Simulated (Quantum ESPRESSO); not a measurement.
# LaGe3Rh (I4mm) in Quantum ESPRESSO: a series of runs

The runs below take LaGe3Rh through single point, equation of state, band structure, with LDA, PBEsol.

All numbers are computed with Quantum ESPRESSO 7.5; they aren't measurements. Logs are shortened: lines on timing, memory, paths and dates and some standing lists are left out, and cuts for length are marked.

### Step 1. Starting point

It takes space group I4mm (No. 107, tetragonal). The conventional cell has a = 4.432 Å, b = 4.432 Å, c = 10.101 Å, α = 90.00°, β = 90.00°, γ = 90.00°. La (site symmetry 4mm) has 12 Ge at 3.23 to 3.46 Å and 5 Rh at 3.43 to 3.53 Å as nearest neighbours. Rh (site symmetry 4mm) has 5 Ge at 2.41 to 2.45 Å as nearest neighbours. Around Ge (site symmetry 4mm) lie 1 Rh at 2.41 Å and 4 Ge at 2.73 Å. Around Ge (site symmetry 2mm) lie 2 Rh at 2.45 Å and 2 Ge at 2.73 Å.

The cell is a database's computed one.

### Step 2. Single point, LDA, 18.65 Å³/atom

File pw.in:

```
&CONTROL
  calculation = 'scf'
  prefix = 'pwscf'
  outdir = './tmp'
  pseudo_dir = './pseudo'
  tprnfor = .true.
  tstress = .true.
  disk_io = 'nowf'
/
&SYSTEM
  ibrav = 0
  nat = 5
  ntyp = 3
  ecutwfc = 45
  ecutrho = 360
  nbnd = 45
  occupations = 'smearing'
  smearing = 'fd'
  degauss = 0.00367493
/
&ELECTRONS
  conv_thr = 1d-09
  electron_maxstep = 120
  mixing_beta = 0.5
/
ATOMIC_SPECIES
La   138.9055 la_lda_v1.uspp.F.UPF
Rh   102.9055 rh_lda_v1.4.uspp.F.UPF
Ge    72.6300 ge_lda_v1.4.uspp.F.UPF
CELL_PARAMETERS angstrom
  -2.1708558728    2.1708558728    4.9475490596
   2.1708558728   -2.1708558728    4.9475490596
   2.1708558728    2.1708558728   -4.9475490596
ATOMIC_POSITIONS crystal
La     0.5786844200    0.5786844200    0.0000000000
Rh     0.2388792300    0.2388792300    0.0000000000
Ge     0.0003786200    0.0003786200    0.0000000000
Ge     0.8419251500    0.3419251500    0.5000000000
Ge     0.3419251500    0.8419251500    0.5000000000
K_POINTS automatic
8 8 8 0 0 0
```

Potentials or basis: GBRV 1.5 LDA.

Launch:

```
$ OMP_NUM_THREADS=1 mpirun -n 2 pw.x -nk 2 -in pw.in > pw.out
```

pw.out:

```text
This program is part of the open-source Quantum ESPRESSO suite
     for quantum simulation of materials; please cite
[... 6 lines left out ...]
     using ibrav=0 with symmetry is DISCOURAGED, use correct ibrav instead

     K-points division:     npool     =       2
     Subspace diagonalization in iterative solution of the eigenvalue problem:
     a serial algorithm will be used

     G-vector sticks info
     --------------------
     sticks:   dense  smooth     PW     G-vecs:    dense   smooth      PW
     Sum        3107    1555    529                72685    25735    5135

     Using Slab Decomposition

     bravais-lattice index     =            0
     lattice parameter (alat)  =      11.0032  a.u.
     unit-cell volume          =     629.3738 (a.u.)^3
     number of atoms/cell      =            5
     number of atomic types    =            3
     number of electrons       =        68.00
     number of Kohn-Sham states=           45
     kinetic-energy cutoff     =      45.0000  Ry
     charge density cutoff     =     360.0000  Ry
     scf convergence threshold =      1.0E-09
     mixing beta               =       0.5000
     number of iterations used =            8  plain     mixing
     Exchange-correlation=  SLA  PZ   NOGX NOGC
                           (   1   1   0   0   0   0   0)

     celldm(1)=  11.003249  celldm(2)=   0.000000  celldm(3)=   0.000000
     celldm(4)=   0.000000  celldm(5)=   0.000000  celldm(6)=   0.000000

     crystal axes: (cart. coord. in units of alat)
               a(1) = (  -0.372828   0.372828   0.849705 )
               a(2) = (   0.372828  -0.372828   0.849705 )
               a(3) = (   0.372828   0.372828  -0.849705 )

     reciprocal axes: (cart. coord. in units 2 pi/alat)
               b(1) = (  0.000000  1.341100  0.588440 )
               b(2) = (  1.341100  0.000000  0.588440 )
               b(3) = (  1.341100  1.341100  0.000000 )

     PseudoPot. # 1 for La read from file:
     la_lda_v1.uspp.F.UPF
     Pseudo is Ultrasoft + core correction, Zval = 11.0
     Generated by new atomic code, or converted to UPF format
     Using radial grid of  995 points,  8 beta functions with:
                l(1) =   0
                l(2) =   0
                l(3) =   1
                l(4) =   1
                l(5) =   2
                l(6) =   2
                l(7) =   3
                l(8) =   3
     Q(r) pseudized with  8 coefficients,  rinner =    1.700   1.700   1.700
                                                       1.700   1.700   1.700
                                                       1.700

     PseudoPot. # 2 for Rh read from file:
     rh_lda_v1.4.uspp.F.UPF
     Pseudo is Ultrasoft + core correction, Zval = 15.0
     Generated by new atomic code, or converted to UPF format
     Using radial grid of  969 points,  7 beta functions with:
                l(1) =   0
                l(2) =   0
                l(3) =   1
                l(4) =   1
                l(5) =   2
                l(6) =   2
                l(7) =   2
     Q(r) pseudized with  8 coefficients,  rinner =    1.200   1.200   1.200
                                                       1.200   1.200

     PseudoPot. # 3 for Ge read from file:
     ge_lda_v1.4.uspp.F.UPF
     Pseudo is Ultrasoft + core correction, Zval = 14.0
     Generated by new atomic code, or converted to UPF format
     Using radial grid of  873 points,  6 beta functions with:
                l(1) =   0
                l(2) =   0
                l(3) =   1
                l(4) =   1
                l(5) =   2
                l(6) =   2
     Q(r) pseudized with  8 coefficients,  rinner =    1.400   1.400   1.400
                                                       1.400   1.400

     atomic species   valence    mass     pseudopotential
     La               11.00   138.90550     La( 1.00)
     Rh               15.00   102.90550     Rh( 1.00)
     Ge               14.00    72.63000     Ge( 1.00)

      8 Sym. Ops. (no inversion) found

   Cartesian axes

     site n.     atom                  positions (alat units)
         1        La     tau(   1) = (   0.0000000  -0.0000000   0.9834217  )
         2        Rh     tau(   2) = (   0.0000000  -0.0000000   0.4059536  )
         3        Ge     tau(   3) = (  -0.0000000   0.0000000   0.0006434  )
         4        Ge     tau(   4) = (   0.0000000   0.3728283   0.5810708  )
         5        Ge     tau(   5) = (   0.3728283   0.0000000   0.5810708  )

     number of k points=    59  Fermi-Dirac smearing, width (Ry)=  0.0037
                       cart. coord. in units 2pi/alat
        k(    1) = (   0.0000000   0.0000000   0.0000000), wk =   0.0039062
        k(    2) = (   0.1676375   0.1676375   0.0000000), wk =   0.0156250
        k(    3) = (   0.3352750   0.3352750   0.0000000), wk =   0.0156250
        k(    4) = (   0.5029124   0.5029124   0.0000000), wk =   0.0156250
        k(    5) = (  -0.6705499  -0.6705499   0.0000000), wk =   0.0078125
        k(    6) = (   0.1676375   0.0000000   0.0735550), wk =   0.0312500
[... 51 lines left out ...]
        k(   58) = (  -1.1734623  -0.1676375   0.0000000), wk =   0.0156250
        k(   59) = (  -1.3410998  -1.3410998  -0.5884397), wk =   0.0039062

     Dense  grid:    72685 G-vectors     FFT dimensions: (  72,  72,  72)

     Smooth grid:    25735 G-vectors     FFT dimensions: (  48,  48,  48)

     Initial potential from superposition of free atoms

     starting charge      67.4691, renormalised to      68.0000

     negative rho (up, down):  1.349E-01 0.000E+00
     Starting wfcs are   59 randomized atomic wfcs

     Self-consistent Calculation

     iteration #  1     ecut=    45.00 Ry     beta= 0.50
     Davidson diagonalization with overlap
     ethr =  1.00E-02,  avg # of iterations =  2.0

     Threshold (ethr) on eigenvalues was too large:
     Diagonalizing with lowered threshold

     Davidson diagonalization with overlap
     ethr =  4.24E-04,  avg # of iterations =  1.4

     negative rho (up, down):  1.187E-01 0.000E+00

     total energy              =    -913.05456640 Ry
     estimated scf accuracy    <       0.28734942 Ry

     iteration #  2     ecut=    45.00 Ry     beta= 0.50
     Davidson diagonalization with overlap
     ethr =  4.23E-04,  avg # of iterations =  2.3

     negative rho (up, down):  1.176E-01 0.000E+00

     total energy              =    -913.10615654 Ry
     estimated scf accuracy    <       0.04172386 Ry

     iteration #  3     ecut=    45.00 Ry     beta= 0.50
     Davidson diagonalization with overlap
     ethr =  6.14E-05,  avg # of iterations =  2.4
[... 60 lines left out ...]
     iteration # 10     ecut=    45.00 Ry     beta= 0.50
     Davidson diagonalization with overlap
     ethr =  2.80E-10,  avg # of iterations =  4.2

     negative rho (up, down):  1.113E-01 0.000E+00

     total energy              =    -913.11593961 Ry
     estimated scf accuracy    <       0.00000001 Ry

     iteration # 11     ecut=    45.00 Ry     beta= 0.50
     Davidson diagonalization with overlap
     ethr =  1.94E-11,  avg # of iterations =  3.4

     negative rho (up, down):  1.113E-01 0.000E+00

     End of self-consistent calculation

          k = 0.0000 0.0000 0.0000 (  3203 PWs)   bands (ev):

   -32.2338 -32.2338 -32.2179 -18.3958 -10.3983 -10.3917 -10.3655 -10.3655
   -10.3449 -10.3069 -10.2823 -10.2823 -10.2755 -10.2674 -10.2120 -10.1870
   -10.1863 -10.1622 -10.1622  -2.2234  -2.0152  -2.0152   2.0234   6.8719
     6.9480   9.3850   9.3850  10.7401  11.0156  11.4683  11.7012  12.6730
    12.6730  14.4361  14.4361  15.2973  15.7452  16.4736  16.5426  16.5426
    16.7188  16.7579  17.1925  17.1925  17.2190

          k = 0.1676 0.1676 0.0000 (  3203 PWs)   bands (ev):

   -32.2341 -32.2341 -32.2177 -18.3915 -10.3934 -10.3873 -10.3651 -10.3600
   -10.3491 -10.3031 -10.2886 -10.2834 -10.2791 -10.2715 -10.2111 -10.1901
   -10.1864 -10.1633 -10.1608  -2.2147  -2.0798  -2.0536   2.3202   6.5078
     6.8691   9.1222   9.5821  11.0017  11.3015  11.5509  11.5878  12.8206
    12.8915  13.2330  13.9513  15.9153  15.9207  16.4941  16.4977  16.5358
    16.7388  16.7856  16.8655  17.3775  17.9710
[... 138 lines left out ...]
   -32.2349 -32.2341 -32.2175 -18.3860 -10.3909 -10.3761 -10.3646 -10.3553
   -10.3535 -10.2977 -10.2944 -10.2920 -10.2850 -10.2708 -10.2102 -10.1935
   -10.1857 -10.1651 -10.1595  -2.2715  -2.1743  -2.0470   2.8799   5.9005
     6.7576   9.3301   9.8001  10.4389  11.0185  11.6978  12.0806  12.2627
    12.9586  13.7289  14.1914  15.7423  16.1792  16.3600  16.5131  16.5839
    16.6878  16.7935  16.8647  17.2496  17.5713

          k =-0.6705-0.0000-0.2942 (  3220 PWs)   bands (ev):

   -32.2361 -32.2337 -32.2173 -18.3806 -10.3767 -10.3690 -10.3660 -10.3498
   -10.3368 -10.3296 -10.2975 -10.2918 -10.2895 -10.2756 -10.2086 -10.1937
   -10.1787 -10.1763 -10.1587  -2.4139  -2.2028  -1.9750   3.6903   4.6712
     7.2906   9.5545  10.1482  10.4275  10.5745  11.1881  11.8148  12.2230
    13.0553  13.8006  14.5081  15.6531  16.1216  16.3142  16.4965  16.6135
    16.6497  16.7655  16.8925  17.0063  17.2996

          k =-0.5029 0.1676-0.2942 (  3213 PWs)   bands (ev):

   -32.2357 -32.2341 -32.2173 -18.3809 -10.3848 -10.3685 -10.3613 -10.3553
   -10.3498 -10.3122 -10.3007 -10.2895 -10.2870 -10.2720 -10.2091 -10.1951
   -10.1832 -10.1698 -10.1588  -2.3533  -2.2045  -2.0296   3.4413   5.1843
     6.9202   9.5611   9.8598  10.3735  10.6735  11.4324  11.8943  12.2380
    13.0176  13.8049  14.5560  15.5080  16.2556  16.3937  16.5516  16.6006
    16.6713  16.7653  16.9302  17.2105  17.5101

          k =-0.3353 0.3353-0.2942 (  3205 PWs)   bands (ev):

   -32.2349 -32.2349 -32.2173 -18.3812 -10.3908 -10.3666 -10.3660 -10.3570
   -10.3507 -10.3047 -10.3027 -10.2896 -10.2840 -10.2676 -10.2098 -10.1966
   -10.1846 -10.1664 -10.1588  -2.2692  -2.1572  -2.1564   3.2762   5.8946
     6.3219   9.2381  10.0371  10.1335  10.8498  11.6855  11.7780  12.3316
    13.0199  13.7828  14.7842  15.5484  16.1001  16.5088  16.5123  16.5557
    16.6589  16.8365  16.8518  17.2281  17.7147

          k = 0.3353 0.3353 0.1471 (  3206 PWs)   bands (ev):

   -32.2349 -32.2349 -32.2173 -18.3815 -10.3906 -10.3666 -10.3660 -10.3572
   -10.3506 -10.3047 -10.3031 -10.2905 -10.2839 -10.2675 -10.2097 -10.1959
   -10.1839 -10.1670 -10.1592  -2.2461  -2.1536  -2.1486   3.1324   5.8226
     6.5336   9.1204  10.0021  10.3626  10.9536  11.6783  11.9560  12.1915
    12.7841  13.3357  14.7125  15.8626  16.3055  16.4505  16.5090  16.5823
    16.6842  16.8497  16.8765  17.4491  17.6065

          k = 0.5029 0.5029 0.1471 (  3208 PWs)   bands (ev):
[... 316 lines left out ...]
   -32.2341 -32.2341 -32.2178 -18.3897 -10.3942 -10.3875 -10.3655 -10.3603
   -10.3483 -10.2988 -10.2884 -10.2838 -10.2795 -10.2724 -10.2116 -10.1919
   -10.1865 -10.1624 -10.1598  -2.3792  -2.0806  -2.0683   3.0473   5.9593
     6.4738   9.6253   9.9358  10.0258  10.9381  11.4897  11.5456  12.9111
    14.5355  14.6612  15.1579  15.5278  15.6517  16.0846  16.3189  16.5261
    16.5555  16.5639  16.8469  16.8975  17.1740

          k =-1.3411-1.3411-0.5884 (  3212 PWs)   bands (ev):

   -32.2338 -32.2338 -32.2179 -18.3935 -10.3979 -10.3936 -10.3656 -10.3656
   -10.3444 -10.3022 -10.2824 -10.2824 -10.2777 -10.2674 -10.2124 -10.1886
   -10.1852 -10.1615 -10.1615  -2.4210  -2.0267  -2.0267   2.9006   5.7529
     6.7227   9.8572   9.8572   9.8782  11.5083  11.8336  11.8336  12.0429
    14.1922  15.2079  15.2079  15.3774  15.7486  16.2683  16.4164  16.5371
    16.5371  16.6834  16.8564  16.8564  17.1117

     the Fermi energy is    14.2891 ev

!    total energy              =    -913.11593961 Ry
     estimated scf accuracy    <          5.4E-10 Ry
     smearing contrib. (-TS)   =      -0.00070607 Ry
     internal energy E=F+TS    =    -913.11523354 Ry

     The total energy is F=E-TS. E is the sum of the following terms:
     one-electron contribution =    -428.08910598 Ry
     hartree contribution      =     277.65604531 Ry
     xc contribution           =    -251.02338726 Ry
     ewald contribution        =    -511.65878560 Ry

     convergence has been achieved in  11 iterations

     negative rho (up, down):  1.113E-01 0.000E+00

     Forces acting on atoms (cartesian axes, Ry/au):

     atom    1 type  1   force =     0.00000000    0.00000000    0.00294092
     atom    2 type  2   force =    -0.00000000    0.00000000   -0.00448095
     atom    3 type  3   force =    -0.00000000   -0.00000000   -0.00288856
     atom    4 type  3   force =    -0.00000000   -0.00000000    0.00221430
     atom    5 type  3   force =    -0.00000000   -0.00000000    0.00221430

     Total force =     0.006847     Total SCF correction =     0.000068

     Computing stress (Cartesian axis) and pressure

     negative rho (up, down):  1.113E-01 0.000E+00
          total   stress  (Ry/bohr**3)                   (kbar)     P=       20.35
   0.00013839   0.00000000   0.00000000           20.36        0.00        0.00
   0.00000000   0.00013839  -0.00000000            0.00       20.36       -0.00
   0.00000000  -0.00000000   0.00013827            0.00       -0.00       20.34

=------------------------------------------------------------------------------=
   JOB DONE.
=------------------------------------------------------------------------------=
```

Run time: 2.4 min. Hardware: 2 MPI ranks of Arm Neoverse V2, shared host; peak memory 0.98 GiB.

Results:

| Property | Result |
| --- | --- |
| Free energy | -12423.5753 eV |
| Pressure | 2.0 GPa |
| Largest force | 0.115 eV/Å |
| Band gap on the k mesh | none (metal or under the smearing width) |

### Step 3. Single point, LDA, 19.05 Å³/atom

pw.in: that of step 2 with these lines changed.

```diff
@@ -30,5 +30,5 @@
 CELL_PARAMETERS angstrom
-  -2.1708558728    2.1708558728    4.9475490596
-   2.1708558728   -2.1708558728    4.9475490596
-   2.1708558728    2.1708558728   -4.9475490596
+  -2.1861440939    2.1861440939    4.9823921024
+   2.1861440939   -2.1861440939    4.9823921024
+   2.1861440939    2.1861440939   -4.9823921024
 ATOMIC_POSITIONS crystal
```

Potentials or basis: GBRV 1.5 LDA.

Launch:

```
$ OMP_NUM_THREADS=1 mpirun -n 2 pw.x -nk 2 -in pw.in > pw.out
```

Run time: 2.4 min. Hardware: 2 MPI ranks of Arm Neoverse V2, shared host; peak memory 1 GiB.

Results (log left out):

- Free energy: -12423.5853 eV
- Pressure: -0.6 GPa
- Largest force: 0.043 eV/Å
- Band gap on the k mesh: none (metal or under the smearing width)

### Step 4. Single point, LDA, 19.45 Å³/atom

pw.in: that of step 3 with these lines changed.

```diff
@@ -30,5 +30,5 @@
 CELL_PARAMETERS angstrom
-  -2.1861440939    2.1861440939    4.9823921024
-   2.1861440939   -2.1861440939    4.9823921024
-   2.1861440939    2.1861440939   -4.9823921024
+  -2.2012214262    2.2012214262    5.0167545131
+   2.2012214262   -2.2012214262    5.0167545131
+   2.2012214262    2.2012214262   -5.0167545131
 ATOMIC_POSITIONS crystal
```

Launch:

```
$ OMP_NUM_THREADS=1 mpirun -n 2 pw.x -nk 2 -in pw.in > pw.out
```

Wall time 2.4 min (2 MPI ranks of Arm Neoverse V2, shared host); peak memory 1 GiB.

The run converged. Its results:

```yaml
Free_energy: -12423.5642 eV
Pressure: -3.0 GPa
Largest_force: 0.086 eV/Å
Band_gap_on_the_k_mesh: none (metal or under the smearing width)
```

### Step 5. Single point, LDA, 19.84 Å³/atom

pw.in: that of step 4 with these lines changed.

```diff
@@ -30,5 +30,5 @@
 CELL_PARAMETERS angstrom
-  -2.2012214262    2.2012214262    5.0167545131
-   2.2012214262   -2.2012214262    5.0167545131
-   2.2012214262    2.2012214262   -5.0167545131
+  -2.2160949951    2.2160949951    5.0506525313
+   2.2160949951   -2.2160949951    5.0506525313
+   2.2160949951    2.2160949951   -5.0506525313
 ATOMIC_POSITIONS crystal
```

Launch:

```
$ OMP_NUM_THREADS=1 mpirun -n 2 pw.x -nk 2 -in pw.in > pw.out
```

Wall time 2.5 min (2 MPI ranks of Arm Neoverse V2, shared host); peak memory 1 GiB.

The run converged. Its results:

```
Free energy            : -12423.5152 eV
Pressure               : -5.1 GPa
Largest force          : 0.155 eV/Å
Band gap on the k mesh : none (metal or under the smearing width)
```

### Step 6. Single point, LDA, 20.24 Å³/atom

pw.in: that of step 5 with these lines changed.

```diff
@@ -30,5 +30,5 @@
 CELL_PARAMETERS angstrom
-  -2.2160949951    2.2160949951    5.0506525313
-   2.2160949951   -2.2160949951    5.0506525313
-   2.2160949951    2.2160949951   -5.0506525313
+  -2.2307715486    2.2307715486    5.0841015361
+   2.2307715486   -2.2307715486    5.0841015361
+   2.2307715486    2.2307715486   -5.0841015361
 ATOMIC_POSITIONS crystal
```

Potentials or basis: GBRV 1.5 LDA.

Launch:

```
$ OMP_NUM_THREADS=1 mpirun -n 2 pw.x -nk 2 -in pw.in > pw.out
```

Wall time 2.7 min (2 MPI ranks of Arm Neoverse V2, shared host); peak memory 1 GiB.

Results (log left out):

| Item | Value |
| --- | --- |
| Free energy | -12423.4416 eV |
| Pressure | -7.0 GPa |
| Largest force | 0.219 eV/Å |
| Band gap on the k mesh | none (metal or under the smearing width) |

### Step 7. Single point, LDA, 20.64 Å³/atom

pw.in: that of step 6 with these lines changed.

```diff
@@ -30,5 +30,5 @@
 CELL_PARAMETERS angstrom
-  -2.2307715486    2.2307715486    5.0841015361
-   2.2307715486   -2.2307715486    5.0841015361
-   2.2307715486    2.2307715486   -5.0841015361
+  -2.2452574840    2.2452574840    5.1171161075
+   2.2452574840   -2.2452574840    5.1171161075
+   2.2452574840    2.2452574840   -5.1171161075
 ATOMIC_POSITIONS crystal
```

Launch:

```
$ OMP_NUM_THREADS=1 mpirun -n 2 pw.x -nk 2 -in pw.in > pw.out
```

It took 2.9 min on 2 MPI ranks of Arm Neoverse V2, shared host; peak memory 1.1 GiB.

It converged, with:

```
Free energy            : -12423.3461 eV
Pressure               : -8.7 GPa
Largest force          : 0.276 eV/Å
Band gap on the k mesh : none (metal or under the smearing width)
```

### Step 8. Single point, LDA, 21.03 Å³/atom

pw.in: that of step 7 with these lines changed.

```diff
@@ -30,5 +30,5 @@
 CELL_PARAMETERS angstrom
-  -2.2452574840    2.2452574840    5.1171161075
-   2.2452574840   -2.2452574840    5.1171161075
-   2.2452574840    2.2452574840   -5.1171161075
+  -2.2595588727    2.2595588727    5.1497100825
+   2.2595588727   -2.2595588727    5.1497100825
+   2.2595588727    2.2595588727   -5.1497100825
 ATOMIC_POSITIONS crystal
```

Launch:

```
$ OMP_NUM_THREADS=1 mpirun -n 2 pw.x -nk 2 -in pw.in > pw.out
```

Run time: 2.9 min. Hardware: 2 MPI ranks of Arm Neoverse V2, shared host; peak memory 1.1 GiB.

It converged, with:

* Free energy: -12423.2311 eV
* Pressure: -10.1 GPa
* Largest force: 0.328 eV/Å
* Band gap on the k mesh: none (metal or under the smearing width)

### Step 9. Equation of state, LDA

Potentials or basis: GBRV 1.5 LDA.

No new run: the results of the series are fitted here.

Results:

| Quantity | Value |
| --- | --- |
| Equilibrium volume | 18.97 Å³/atom |
| Bulk modulus at fixed shape and positions | 123 GPa |
| Pressure derivative of the bulk modulus | 4.7 |

Energy against volume, from the lowest point:
| volume (Å³/atom) | energy (meV/atom) |
| --- | --- |
| 18.653 | 2.02 |
| 19.050 | 0.00 |
| 19.446 | 4.23 |
| 19.843 | 14.02 |
| 20.240 | 28.74 |
| 20.637 | 47.85 |
| 21.034 | 70.84 |

Caveat: the cell was scaled at fixed shape and fractional positions, which overstates the stiffness of a crystal with free parameters, most of all of layers and chains.

(Part 1 of 2 ends here.)
